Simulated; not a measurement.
**Gradients in WO3 at several cell volumes**

Reference cell: an entry of the Crystallography Open Database (COD) whose atoms were relaxed with PBE, the cell held.

Space group P4/nmm:1 (No. 129); a = 5.5580, c = 3.7450 Å.

| site | Wyckoff | site symmetry | x | y | z |
| --- | --- | --- | --- | --- | --- |
| W | 2c | 4mm | 0.5000 | 0.0000 | 0.9935 |
| O3 | 2c | 4mm | 0.5000 | 0.0000 | 0.4989 |
| O5 | 4d | ..2/m | 0.2500 | 0.7500 | 0.0000 |

One atom of each set is listed.

Method: Kohn–Sham DFT, PBE, plane waves and PAW, scalar-relativistic, 420 eV cutoff, Γ-centred 6×6×8 k-points, Fermi–Dirac smearing 0.02 eV.

The cell is scaled uniformly, and the ions relax again at each size.

| V/V₀ | W V_zz (η) | O3 V_zz (η) | O5 V_zz (η) |
| --- | --- | --- | --- |
| 0.94 | -30.6 (0.00) | 0.95 (0.00) | 3.84 (0.28) |
| 0.96 | -29.6 (0.00) | 1.28 (0.00) | 4.14 (0.26) |
| 0.98 | ? | ? | ? |
| 1.00 | -27.8 (0.00) | 1.88 (0.00) | 4.71 (0.24) |
| 1.02 | -26.6 (0.00) | 1.97 (0.00) | 5.09 (0.26) |
| 1.04 | -25.5 (0.00) | 2.04 (0.00) | 5.44 (0.28) |
| 1.06 | -24.3 (0.00) | 2.08 (0.00) | 5.78 (0.30) |

Task: Fill in the row for V/V₀ = 0.98 (V_zz in 10²¹ V/m²).

Result: W: -28.7 (0.00), O3: 1.61 (0.00), O5: 4.42 (0.24). Worked for W: a power law through the other 6 rows, |V_zz| = 27.4 × (V/V₀)^-1.88, gives 28.5 at V/V₀ = 0.98, against 28.7 from the run (-0.6 %). Logarithmic slopes d ln|V_zz|/d ln V over the series: W -1.9, O3 6.2, O5 3.4. Point charges on a uniformly scaled lattice would give −1; atoms that shift within the cell as it changes, and charge that moves in the bonds, make the difference.

At this cell the PBE pressure is -6 GPa (principal stresses up to 15 GPa in size), so it isn't the equilibrium cell of PBE. The entry's cell may itself be off. Without spin–orbit coupling the gradients at and beside W can be off by some per cent, at some sites by more. With a gap of 0.5 eV on this mesh, the gradients can still move by some per cent as the k-mesh gets denser. The database positions were far from equilibrium, so the relaxed structure may not be the compound's real one.

Timing: 7 timed runs behind this (inputs of 8 atoms) took 20 to 38 s of wall time each (median 27 s), on one thread of Intel Xeon 6975P-C (Granite Rapids). Launch command: `dft run input.yaml --threads 1 --pin off --max-ram 3072MiB --backend cpu --events-out ev --progress --plain --runs-dir out`. The hosts were shared, so the times are rough. The program was a development build.
